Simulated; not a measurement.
# Te2Pd (Merenskyite): further runs on the relaxed cell

An exercise on one series of results from a longer session: the logs are not shown, and one member is left open.

The COD entry's cell or inner coordinates are ideal or old and differ from later refinements, so a difference from it is no clean test against experiment.

Program: an electronic-structure code. Level of theory: DFT PBE+D3(BJ), scalar-relativistic, plane waves, PAW. These are calculated values, not measurements.

**Starting point**

The structure is trigonal, space group P-3m1 (No. 164). The conventional cell has a = 4.048 Å, b = 4.048 Å, c = 5.047 Å, α = 90.00°, β = 90.00°, γ = 120.00°. Around Te (site symmetry 3m) lie 3 Pd at 2.71 Å. Pd (site symmetry -3m) has 6 Te at 2.71 Å as nearest neighbours.

Structure file:

```xyz
3
Lattice="4.0477 0.0000 0.0000 -2.0239 3.5054 0.0000 0.0000 0.0000 5.0472" Properties=species:S:1:pos:R:3 pbc="T T T"
Te    0.0000    2.3370    1.3742
Te    2.0239    1.1685    3.6730
Pd    0.0000    0.0000    0.0000
```

It is the result of an earlier relaxation at this level (volume 23.87 Å³/atom; gap on the mesh: none (metal)).

Set-up of the first run:

Input file input.yaml:

```yaml
crystal:
  lattice:
    - [4.0068464784, 0.0, 0.0]
    - [-2.0034232392, 3.4700308394, 0.0]
    - [0.0, 0.0, 4.9962368252]
  atoms:
    - { symbol: Te, position: [0.3333333333, 0.6666666667, 0.2722676324] }
    - { symbol: Te, position: [0.6666666667, 0.3333333333, 0.7277323676] }
    - { symbol: Pd, position: [0.0, 0.0, 0.0] }
basis:
  ecutwfc: 420
kpoints:
  mp_grid: { grid: [12, 12, 8] }
hamiltonian:
  xc: pbe
  dispersion: d3bj
scf:
  occupations: { method: gaussian, width: 0.1 }
output:
  forces: true
  stress: true
  eigenvalues: true
relax:
  adjacent_minimum: "off"
  f_tol: 0.01
  max_steps: 30
  cell: { stress_tol: 0.1, fix: [volume] }
```

On the command line:

```sh
$ dft run input.yaml --threads 1 --pin off --max-ram 2560MiB --backend cpu --events-out ev --progress --plain --runs-dir out
```

Steps of the session up to this table: The cell scaled to 0.97 of its volume; The cell scaled to 1.03 of its volume; The cell scaled to 0.94 of its volume; Volume × 1.06; Point at V/V0 = 0.91; Point at V/V0 = 1.10; Volume × 0.88.

One of the session's tables, all rows but one given; the rest of the session is left out.

It belongs to the step «Energy against volume». 

| volume (Å³/atom) | energy above the lowest point (meV/atom) | pressure (GPa) |
| --- | --- | --- |
| 21.007 | 105.9 | 13.74 |
| 21.723 | 55.0 | 9.21 |
| 22.440 | ? | ? |
| 23.156 | 5.1 | 2.44 |
| 23.872 | 0.0 | -0.02 |
| 24.588 | 4.6 | -1.97 |
| 25.304 | 16.8 | -3.46 |
| 26.259 | 41.4 | -4.72 |

Q: Estimate the row for volume (Å³/atom) = 22.440 from the others.

Worked estimate for «energy above the lowest point (meV/atom)». A straight line through the neighbours (21.723, 55.0) and (23.156, 5.1) gives 55.0 + (5.1 − 55.0) × (22.440 − 21.723) / (23.156 − 21.723) = 30.0; a parabola fitted to 4 rows on both sides gives 22.4.

**Answer.** energy above the lowest point (meV/atom): 22.5; pressure (GPa): 5.48. In «energy above the lowest point (meV/atom)» the line misses by +7.5 and the parabola by -0.1.

Wall-clock times with 3 atoms in the input, where recorded: PBE+D3(BJ) fixed-volume relaxation (7 runs), 29 to 42 s each; PBE+D3(BJ) cell relaxation, 35 s. They ran on one thread of Intel Xeon 6975P-C (Granite Rapids). Each time covers all that its run computed. The hosts were shared with other jobs. The program was a development build.
